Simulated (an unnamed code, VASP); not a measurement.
H in VASP and in the unnamed code

```
H
1.0
     2.64964    0.00000    0.00000
     0.00000    2.64964    0.00000
     0.00000    0.00000    0.98049
H
1
Direct
  0.00000 0.00000 0.50000
```

Alike in both runs: task relaxation of cell and atoms; functional PBE; k mesh 10 × 10 × 26; occupations fermi-dirac, width 0.05 eV; no spin polarisation.

|  | VASP | unnamed code |
| --- | --- | --- |
| version | VASP 6.6.1 | unnamed code |
| potentials or method | VASP PAW PBE potentials, release 64 (H_s) | unnamed-code PAW |
| plane-wave cutoff (eV) | 900 | 420 |
| valence electrons in the cell | 1 | 1 |

VASP gave:

- gap on the k mesh at the Fermi level, each at its own relaxed structure (eV): none
- relaxed volume (Å³/atom): 11.41
- relaxed cell length with the largest relative difference (Å): 3.403
- energy change over the relaxation (meV/atom): -19

Task: Which values does the unnamed code return?

Result: gap on the k mesh at the Fermi level, each at its own relaxed structure (eV): none; relaxed volume (Å³/atom): 11.49; relaxed cell length with the largest relative difference (Å): 3.413; energy change over the relaxation (meV/atom): -20.

A gap of «none» marks a metal or a gap that the smearing closes.

Caveats: the volume moved by over 15 %; the plane-wave basis is chosen anew once the cell has moved, so the energies of steps on either side of that aren't comparable (unnamed code).

Cost of the runs:

- unnamed code: 11 s of wall time on 2 threads of an Arm Neoverse V2, started by `dft run input.yaml --threads 2 --pin off --max-ram 5632MiB --backend cpu --events-out ev --progress --plain --runs-dir out`.

Each run was timed once on a shared host, so it is rough. The unnamed code's time covers its whole relaxation, of 17 steps. The unnamed code was a development build. These times show the scale of the cost.
